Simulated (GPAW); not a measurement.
# CSO: band structure with PBE

CSO:

```
S O C
1.0
     3.29399    1.90179    2.02352
    -3.29399    1.90179    2.02352
     0.00000   -3.80357    2.02352
S O C
1 1 1
Direct
  0.54100 0.54100 0.54100
  0.99149 0.99149 0.99149
  0.79770 0.79770 0.79770
```

The cell comes from a database or a generator and needn't be the stable form of this composition.

| Item | Value |
| --- | --- |
| Program | GPAW 26.7.0 |
| Task | band structure |
| Functional | PBE |
| Potentials or basis | GPAW PAW data sets (gpaw-data 1.2.1) |
| Cutoff | 800 eV |
| Basis | pw |
| k mesh | 5 × 5 × 5 |
| Occupations | fermi-dirac, width 0.05 eV |
| Spin | no spin polarisation |
| Maxiter | 150 |
| Band path | GPZQGFP1Q1LZ |
| Band points | 100 |

```json
{
  "Pressure": "0.2 GPa",
  "Largest force": "0.810 eV/Å",
  "Band gap on the k mesh": "4.96 eV, indirect (least direct gap 5.08 eV)",
  "Band gap along the path": "4.91 eV, indirect (least direct gap 5.05 eV)"
}
```

Forces on the atoms (eV/Å):
```
S    0.000  0.000 -0.357
O    0.000  0.000 -0.453
C    0.000  0.000  0.810
```

Levels at the corners of the path, in eV from the valence-band top:
| point | band 4 | band 5 | band 6 | band 7 | band 8 | band 9 | band 10 | band 11 | band 12 | band 13 |
| --- | --- | --- | --- | --- | --- | --- | --- | --- | --- | --- |
| Γ | -4.10 | -4.10 | -4.05 | -0.13 | -0.13 | 4.97 | 4.97 | 5.66 | 8.57 | 11.68 |
| P | -4.43 | -4.43 | -4.34 | -0.39 | -0.39 | 5.52 | 5.52 | 7.35 | 9.69 | 9.69 |
| Z | -4.51 | -4.43 | -4.43 | -0.48 | -0.48 | 5.70 | 5.70 | 7.60 | 9.62 | 9.62 |
| Q | -4.42 | -4.42 | -4.15 | -0.22 | -0.22 | 5.23 | 5.23 | 7.09 | 9.80 | 9.80 |
| Γ | -4.10 | -4.10 | -4.05 | -0.13 | -0.13 | 4.97 | 4.97 | 5.66 | 8.57 | 11.68 |
| F | -4.57 | -4.22 | -4.10 | -0.17 | -0.14 | 4.98 | 5.29 | 7.07 | 8.88 | 10.71 |
| P1 | -4.43 | -4.43 | -4.34 | -0.39 | -0.39 | 5.52 | 5.52 | 7.35 | 9.69 | 9.69 |
| Q1 | -4.42 | -4.42 | -4.15 | -0.22 | -0.22 | 5.23 | 5.23 | 7.09 | 9.80 | 9.80 |
| L | -4.72 | -4.22 | -4.11 | -0.42 | 0.00 | 5.08 | 5.51 | 8.04 | 8.46 | 9.48 |
| Z | -4.51 | -4.43 | -4.43 | -0.48 | -0.48 | 5.70 | 5.70 | 7.60 | 9.62 | 9.62 |

It took 84 s on 1 thread of AMD EPYC 7B13 (Zen 3) (shared host), peak memory 0.53 GiB.
